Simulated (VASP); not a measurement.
# TiS2 in VASP: further runs

The runs below take TiS2 through single point, with PBE.

Everything below comes from runs of VASP 6.6.1. Logs are shortened: lines on timing, memory, paths and dates and some standing lists are left out, and cuts for length are marked.

## 1. Starting point

The cell holds a slab with vacuum, 3 atoms: a = 3.412 Å, b = 3.412 Å, c = 14.848 Å, α = 90.00°, β = 90.00°, γ = 120.00°.

## 2. Single point, PBE

File INCAR:

```
SYSTEM = TiS2
ALGO = Normal ; DIPOL = 0.5 0.5 0.500
EDIFF = 1E-7 ; ENCUT = 520
GGA = PE ; IDIPOL = 3
ISIF = 2 ; ISMEAR = 0
LASPH = .TRUE. ; LCHARG = .FALSE.
LDIPOL = .TRUE. ; LREAL = .FALSE.
LVACPOTAV = .TRUE. ; LVHAR = .TRUE.
LWAVE = .FALSE. ; NBANDS = 23
NELM = 120 ; PREC = Accurate
SIGMA = 0.05
```

File KPOINTS:

```
k-points
0
G
  3 3 1
  0 0 0
```

File POSCAR:

```
TiS2
1.0
    3.4120000000      0.0000000000      0.0000000000
   -1.7060000000      2.9548786800      0.0000000000
    0.0000000000      0.0000000000     14.8475000000
S Ti
2 1
Direct
    0.6666666667      0.3333333333      0.4041084358
    0.3333333333      0.6666666667      0.5958915642
    0.0000000000      0.0000000000      0.5000000000
```

Potentials or basis: VASP PAW PBE potentials, release 64 (S, Ti_sv).

Command:

```bash
$ cat potpaw_PBE.64/S/POTCAR potpaw_PBE.64/Ti_sv/POTCAR > POTCAR
$ mpirun -np 1 vasp_std > vasp.out
```

OUTCAR:

```text
SYSTEM = TiS2
   EDIFF = 1E-7
   ENCUT = 520
   GGA = PE
   ISIF = 2
   ISMEAR = 0
   LASPH = .TRUE.
   LREAL = .FALSE.
   NELM = 120
   PREC = Accurate

 Found      3 irreducible k-points:

 Following reciprocal coordinates:
            Coordinates               Weight
  0.000000  0.000000  0.000000      1.000000
  0.333333 -0.000000  0.000000      6.000000
  0.333333  0.333333  0.000000      2.000000
   k-points           NKPTS =      3   k-points in BZ     NKDIM =      3   number of bands    NBANDS=     23
   number of dos      NEDOS =    301   number of ions     NIONS =      3
   total plane-waves  NPLWV =  87808
   dimension x,y,z NGX =    28 NGY =   28 NGZ =  112
   dimension x,y,z NGXF=    56 NGYF=   56 NGZF=  224
   ions per type =               2   1
   NGX,Y,Z   is equivalent  to a cutoff of  13.64, 13.64, 12.54 a.u.
   NGXF,Y,Z  is equivalent  to a cutoff of  27.29, 27.29, 25.08 a.u.
 SYSTEM =  TiS2
   PREC   = accura    normal or accurate (medium, high low for compatibility)
   ISTART =      0    job   : 0-new  1-cont  2-samecut
   ICHARG =      2    charge: 1-file 2-atom 10-const
   ISPIN  =      1    spin polarized calculation?
   LNONCOLLINEAR =      F non collinear calculations
   LSORBIT =      F    spin-orbit coupling
   LASPH  =      T    aspherical Exc in radial PAW
   ENCUT  =  520.0 eV  38.22 Ry    6.18 a.u.   6.34  6.34 27.61*2*pi/ulx,y,z
   NELM   =    120;   NELMIN=  2; NELMDL= -5     # of ELM steps
   EDIFF  = 0.1E-06   stopping-criterion for ELM
   LREAL  =      F    real-space projection
   EDIFFG = 0.1E-05   stopping-criterion for IOM
   NSW    =      0    number of steps for IOM
   IBRION =     -1    ionic relax: 0-MD 1-quasi-New 2-CG
   NFREE  =      0    steps in history (QN), initial steepest desc. (CG)
   ISIF   =      2    stress and relaxation
   ISYM   =      2    0-nonsym 1-usesym 2-fastsym
   POTIM  = 0.5000    time-step for ionic-motion
   TEBEG  =    0.0;   TEEND  =   0.0 temperature during run
   PSTRESS=    0.0 pullay stress
   NELECT =      24.0000    total number of electrons
   NUPDOWN=      -1.0000    fix difference up-down
   EMIN   =  10.00;   EMAX   =-10.00  energy-range for DOS
   EFERMI =   0.00;   METHOD = LEGACY
   ISMEAR =     0;   SIGMA  =   0.05  broadening in eV -4-tet -1-fermi 0-gaus
   EFERMI_NEDOS =   21; number of points for ismear=-14 and -15
   IALGO  =     38    algorithm
   IMIX   =      4    mixing-type and parameters
     AMIX     =   0.40;   BMIX     =  1.00
     AMIX_MAG =   1.60;   BMIX_MAG =  1.00
  volume/ion in A,a.u.               =      49.90       336.73
  Fermi-wavevector in a.u.,A,eV,Ry     =   0.889361  1.680648 10.761696  0.790962
  Thomas-Fermi vector in A             =   2.010911
   LORBIT       =      0    0 simple, 1 ext, 2 COOP (PROOUT), +10 PAW based schemes
   GGA     = PE    functional components
   LHFCALC =     F    Hartree Fock is set to
   AEXX    =    0.0000 exact exchange contribution
   IVDW    =     0    specifies the selected vdW correction
   LEPSILON=     F    determine dielectric tensor
   LRPA    =     F    only Hartree local field effects (RPA)
 non-spin polarized calculation
 Gauss-broadening in eV      SIGMA  =   0.05
  energy-cutoff  :      520.00
  volume of cell :      149.69
 maximum number of plane-waves:      4039
 NGX is ok and might be reduce to    28
   NGX = 13   NGY = 13   NGZ = 55

 number of electron      23.9999997 magnetization

 dipolmoment           0.000000      0.000000     -0.000000 electrons x Angstroem

 Free energy of the ion-electron system (eV)
  ---------------------------------------------------
  ext. energy  EPLUGINS =         0.00000000
  ---------------------------------------------------
  free energy    TOTEN  =       -19.63830261 eV

  energy without entropy =      -19.62995539  energy(sigma->0) =      -19.63412900

 E-fermi :  -1.3601     XC(G=0):  -4.5401

 val. band max:       -1.3973727084   @ k =   0.0000   0.0000   0.0000
 cond. band min:      -1.3014442810   @ k =   0.3333  -0.0000   0.0000
 fundamental gap:      0.0959284274
 Fermi energy:        -1.3600850392

 k-point     1 :       0.0000    0.0000    0.0000
  band No.  band energies     occupation
      1     -59.2761      2.00000
      2     -35.5422      2.00000
      3     -35.4239      2.00000
      4     -35.4239      2.00000
      5     -14.9366      2.00000
      6     -13.7310      2.00000
[... 15 lines left out ...]
     22       7.0832      0.00000
     23       7.7611      0.00000

 k-point     2 :       0.3333   -0.0000    0.0000
  band No.  band energies     occupation
      1     -59.2673      2.00000
      2     -35.5250      2.00000
      3     -35.5170      2.00000
      4     -35.4455      2.00000
      5     -13.9030      2.00000
      6     -13.4186      2.00000
[... 15 lines left out ...]
     22       7.2388      0.00000
     23       7.9126      0.00000

 k-point     3 :       0.3333    0.3333    0.0000
  band No.  band energies     occupation
      1     -59.2630      2.00000
      2     -35.5147      2.00000
      3     -35.5106      2.00000
      4     -35.5106      2.00000
      5     -13.2414      2.00000
      6     -13.2414      2.00000
[... 15 lines left out ...]
     22       8.7110      0.00000
     23       8.7111      0.00000

------------------------ aborting loop because EDIFF is reached ----------------------------------------

  FORCE on cell =-STRESS in cart. coord.  units (eV):
  Direction    XX          YY          ZZ          XY          YZ          ZX
  --------------------------------------------------------------------------------------
  -------------------------------------------------------------------------------------
  Total        1.0220778      1.0220778     -0.4244225     -0.0000000      0.0000000     -0.0000000
  in kB       10.9393759     10.9393759     -4.5426262     -0.0000000      0.0000000     -0.0000000
  external PRESSURE =       5.7787086 kB  Pullay stress =       0.0000000 kB

 VOLUME and BASIS-vectors are now :
 -----------------------------------------------------------------------------
  energy-cutoff  :      520.00
  volume of cell :      149.69
      direct lattice vectors                 reciprocal lattice vectors
     3.412000000  0.000000000  0.000000000     0.293083236  0.169211685  0.000000000
    -1.706000000  2.954878680  0.000000000     0.000000000  0.338423370  0.000000000
     0.000000000  0.000000000 14.847500000     0.000000000  0.000000000  0.067351406

 POSITION                                       TOTAL-FORCE (eV/Angst)
 -----------------------------------------------------------------------------------
      1.70600      0.98496      6.00000         0.000000      0.000000      0.142561
     -0.00000      1.96992      8.84750         0.000000     -0.000000     -0.142561
      0.00000      0.00000      7.42375        -0.000000      0.000000      0.000000
 -----------------------------------------------------------------------------------
    total drift:                                0.000000     -0.000000      0.000000

  FREE ENERGIE OF THE ION-ELECTRON SYSTEM (eV)
  ---------------------------------------------------
  free  energy   TOTEN  =       -19.6383026113 eV

  energy  without entropy=      -19.6299553914  energy(sigma->0) =      -19.63412900

 vacuum level on the upper side and lower side of the slab         4.294         4.294
```

Run time: 56 s. Hardware: 1 thread of Intel Xeon Platinum 8488C (Sapphire Rapids), shared host; peak memory 0.26 GiB.

The run converged, but some of its settings lie outside the range that counts as converged, so its numbers aren't taken as properties of the slab.

What came out:

| Property | Result |
| --- | --- |
| Free energy | -19.6383 eV |
| Largest force | 0.143 eV/Å |
| Band gap on the k mesh | 0.10 eV, indirect (least direct gap 0.32 eV) |
| Ionisation potential of the upper face | 5.69 eV |

Caveat: the k mesh is coarse (spacing up to 0.71 Å⁻¹), so the values aren't converged.

## 3. Single point, PBE

This run uses another cell than the first one, of 29.73 Å³/atom, 0.596 times its volume.

Edit INCAR of step 2 so:

```diff
@@ -2,3 +2,3 @@
 ALGO = Normal ; DIPOL = 0.5 0.5 0.500
-EDIFF = 1E-7 ; ENCUT = 520
+EDIFF = 1E-7 ; ENCUT = 460
 GGA = PE ; IDIPOL = 3
```

File KPOINTS:

```
k-points
0
G
  6 6 1
  0 0 0
```

File POSCAR:

```
TiS2
1.0
    3.4120000000      0.0000000000      0.0000000000
   -1.7060000000      2.9548786800      0.0000000000
    0.0000000000      0.0000000000      8.8475000000
S Ti
2 1
Direct
    0.6666666667      0.3333333333      0.3390788358
    0.3333333333      0.6666666667      0.6609211642
    0.0000000000      0.0000000000      0.5000000000
```

Potentials or basis: VASP PAW PBE potentials, release 64 (S, Ti_sv).

Command:

```bash
$ cat potpaw_PBE.64/S/POTCAR potpaw_PBE.64/Ti_sv/POTCAR > POTCAR
$ mpirun -np 1 vasp_std > vasp.out
```

It took 23 s on 1 thread of Intel Xeon Platinum 8488C (Sapphire Rapids), shared host; peak memory 0.18 GiB.

These settings aren't checked as converged: the numbers below hold their error.

What came out:

```
Free energy            : -19.9213 eV
Largest force          : 0.020 eV/Å
Band gap on the k mesh : 0.04 eV, indirect (least direct gap 0.42 eV)
```

## 4. Single point, PBE

This run uses another cell than the first one, of 43.18 Å³/atom, 0.865 times its volume.

INCAR is that of step 3.

KPOINTS is that of step 3.

File POSCAR:

```
TiS2
1.0
    3.4120000000      0.0000000000      0.0000000000
   -1.7060000000      2.9548786800      0.0000000000
    0.0000000000      0.0000000000     12.8475000000
S Ti
2 1
Direct
    0.6666666667      0.3333333333      0.3891807745
    0.3333333333      0.6666666667      0.6108192255
    0.0000000000      0.0000000000      0.5000000000
```

Potentials or basis: VASP PAW PBE potentials, release 64 (S, Ti_sv).

Command:

```bash
$ cat potpaw_PBE.64/S/POTCAR potpaw_PBE.64/Ti_sv/POTCAR > POTCAR
$ mpirun -np 1 vasp_std > vasp.out
```

OUTCAR:

```text
SYSTEM = TiS2
   EDIFF = 1E-7
   ENCUT = 460
   GGA = PE
   ISIF = 2
   ISMEAR = 0
   LASPH = .TRUE.
   LREAL = .FALSE.
   NELM = 120
   PREC = Accurate

 Found      7 irreducible k-points:

 Following reciprocal coordinates:
            Coordinates               Weight
  0.000000  0.000000  0.000000      1.000000
  0.166667  0.000000  0.000000      6.000000
  0.333333  0.000000  0.000000      6.000000
  0.500000  0.000000  0.000000      3.000000
  0.166667  0.166667  0.000000      6.000000
  0.333333  0.166667  0.000000     12.000000
   k-points           NKPTS =      7   k-points in BZ     NKDIM =      7   number of bands    NBANDS=     23
   number of dos      NEDOS =    301   number of ions     NIONS =      3
   total plane-waves  NPLWV =  51840
   dimension x,y,z NGX =    24 NGY =   24 NGZ =   90
   dimension x,y,z NGXF=    48 NGYF=   48 NGZF=  180
   ions per type =               2   1
   NGX,Y,Z   is equivalent  to a cutoff of  11.69, 11.69, 11.65 a.u.
   NGXF,Y,Z  is equivalent  to a cutoff of  23.39, 23.39, 23.29 a.u.
 SYSTEM =  TiS2
   PREC   = accura    normal or accurate (medium, high low for compatibility)
   ISTART =      0    job   : 0-new  1-cont  2-samecut
   ICHARG =      2    charge: 1-file 2-atom 10-const
   ISPIN  =      1    spin polarized calculation?
   LNONCOLLINEAR =      F non collinear calculations
   LSORBIT =      F    spin-orbit coupling
   LASPH  =      T    aspherical Exc in radial PAW
   ENCUT  =  460.0 eV  33.81 Ry    5.81 a.u.   5.97  5.97 22.47*2*pi/ulx,y,z
   NELM   =    120;   NELMIN=  2; NELMDL= -5     # of ELM steps
   EDIFF  = 0.1E-06   stopping-criterion for ELM
   LREAL  =      F    real-space projection
   EDIFFG = 0.1E-05   stopping-criterion for IOM
   NSW    =      0    number of steps for IOM
   IBRION =     -1    ionic relax: 0-MD 1-quasi-New 2-CG
   NFREE  =      0    steps in history (QN), initial steepest desc. (CG)
   ISIF   =      2    stress and relaxation
   ISYM   =      2    0-nonsym 1-usesym 2-fastsym
   POTIM  = 0.5000    time-step for ionic-motion
   TEBEG  =    0.0;   TEEND  =   0.0 temperature during run
   PSTRESS=    0.0 pullay stress
   NELECT =      24.0000    total number of electrons
   NUPDOWN=      -1.0000    fix difference up-down
   EMIN   =  10.00;   EMAX   =-10.00  energy-range for DOS
   EFERMI =   0.00;   METHOD = LEGACY
   ISMEAR =     0;   SIGMA  =   0.05  broadening in eV -4-tet -1-fermi 0-gaus
   EFERMI_NEDOS =   21; number of points for ismear=-14 and -15
   IALGO  =     38    algorithm
   IMIX   =      4    mixing-type and parameters
     AMIX     =   0.40;   BMIX     =  1.00
     AMIX_MAG =   1.60;   BMIX_MAG =  1.00
  volume/ion in A,a.u.               =      43.18       291.37
  Fermi-wavevector in a.u.,A,eV,Ry     =   0.933303  1.763688 11.851424  0.871055
  Thomas-Fermi vector in A             =   2.059991
   LORBIT       =      0    0 simple, 1 ext, 2 COOP (PROOUT), +10 PAW based schemes
   GGA     = PE    functional components
   LHFCALC =     F    Hartree Fock is set to
   AEXX    =    0.0000 exact exchange contribution
   IVDW    =     0    specifies the selected vdW correction
   LEPSILON=     F    determine dielectric tensor
   LRPA    =     F    only Hartree local field effects (RPA)
 non-spin polarized calculation
 Gauss-broadening in eV      SIGMA  =   0.05
  energy-cutoff  :      460.00
  volume of cell :      129.53
 maximum number of plane-waves:      2952
 NGX is ok and might be reduce to    24
   NGX = 11   NGY = 11   NGZ = 45

 dipolmoment           0.000000      0.000000      0.000000 electrons x Angstroem

 number of electron      24.0000004 magnetization

 dipolmoment           0.000000      0.000000     -0.000000 electrons x Angstroem

 Free energy of the ion-electron system (eV)
  ---------------------------------------------------
  ext. energy  EPLUGINS =         0.00000000
  ---------------------------------------------------
  free energy    TOTEN  =       -19.92746726 eV

  energy without entropy =      -19.92408424  energy(sigma->0) =      -19.92577575

 E-fermi :  -0.7794     XC(G=0):  -5.2320

 val. band max:       -0.7901755018   @ k =   0.0000   0.0000   0.0000
 cond. band min:      -0.7559676531   @ k =   0.5000   0.0000   0.0000
 fundamental gap:      0.0342078487
 Fermi energy:        -0.7794141217

 k-point     1 :       0.0000    0.0000    0.0000
  band No.  band energies     occupation
      1     -58.5400      2.00000
      2     -34.7655      2.00000
      3     -34.7131      2.00000
      4     -34.7131      2.00000
      5     -14.3224      2.00000
      6     -13.1216      2.00000
[... 145 lines left out ...]
     22       8.5136      0.00000
     23       8.6953      0.00000

 [... further k-points ...]

------------------------ aborting loop because EDIFF is reached ----------------------------------------

  FORCE on cell =-STRESS in cart. coord.  units (eV):
  Direction    XX          YY          ZZ          XY          YZ          ZX
  --------------------------------------------------------------------------------------
  -------------------------------------------------------------------------------------
  Total       -0.0279176     -0.0279176     -0.0928707      0.0000000      0.0000000      0.0000000
  in kB       -0.3453193     -0.3453193     -1.1487401      0.0000000      0.0000000      0.0000000
  external PRESSURE =      -0.6131262 kB  Pullay stress =       0.0000000 kB

 VOLUME and BASIS-vectors are now :
 -----------------------------------------------------------------------------
  energy-cutoff  :      460.00
  volume of cell :      129.53
      direct lattice vectors                 reciprocal lattice vectors
     3.412000000  0.000000000  0.000000000     0.293083236  0.169211685  0.000000000
    -1.706000000  2.954878680  0.000000000     0.000000000  0.338423370  0.000000000
     0.000000000  0.000000000 12.847500000     0.000000000  0.000000000  0.077836155

 POSITION                                       TOTAL-FORCE (eV/Angst)
 -----------------------------------------------------------------------------------
      1.70600      0.98496      5.00000         0.000000     -0.000000      0.016466
     -0.00000      1.96992      7.84750        -0.000000      0.000000     -0.016466
      0.00000      0.00000      6.42375         0.000000      0.000000      0.000000
 -----------------------------------------------------------------------------------
    total drift:                               -0.000000      0.000000      0.000000

  FREE ENERGIE OF THE ION-ELECTRON SYSTEM (eV)
  ---------------------------------------------------
  free  energy   TOTEN  =       -19.9274672587 eV

  energy  without entropy=      -19.9240842390  energy(sigma->0) =      -19.92577575

 vacuum level on the upper side and lower side of the slab         4.970         4.970
```

stdout:

```text
POSCAR found type information on POSCAR S Ti
 POSCAR found :  2 types and       3 ions
 scaLAPACK will be used
 LDA part: xc-table for (Slater+PW92), standard interpolation
 POSCAR, INCAR and KPOINTS ok, starting setup
 FFT: planning ... GRIDC
 FFT: planning ... GRID_SOFT
 FFT: planning ... GRID
 WAVECAR not read
 entering main loop
 -----------------------------------------------------------------------------
|                                                                             |
|           W    W    AA    RRRRR   N    N  II  N    N   GGGG   !!!           |
|           W    W   A  A   R    R  NN   N  II  NN   N  G    G  !!!           |
|           W    W  A    A  R    R  N N  N  II  N N  N  G       !!!           |
|           W WW W  AAAAAA  RRRRR   N  N N  II  N  N N  G  GGG   !            |
|           WW  WW  A    A  R   R   N   NN  II  N   NN  G    G                |
|           W    W  A    A  R    R  N    N  II  N    N   GGGG   !!!           |
|                                                                             |
|     Did not find any points to average over, which means that no vacuum     |
|     field-free region was found. Please increase the size of  your cell     |
|     in the dimension of the dipole correction to obtain accurate            |
|     workfunction values.                                                    |
|                                                                             |
 -----------------------------------------------------------------------------
```

It took 44 s on 1 thread of Intel Xeon Platinum 8488C (Sapphire Rapids), shared host; peak memory 0.21 GiB.

These settings aren't checked as converged: the numbers below hold their error.

What came out:

* Free energy: -19.9275 eV
* Largest force: 0.016 eV/Å
* Band gap on the k mesh: 0.03 eV, indirect (least direct gap 0.42 eV)
* Ionisation potential of the upper face: 5.76 eV
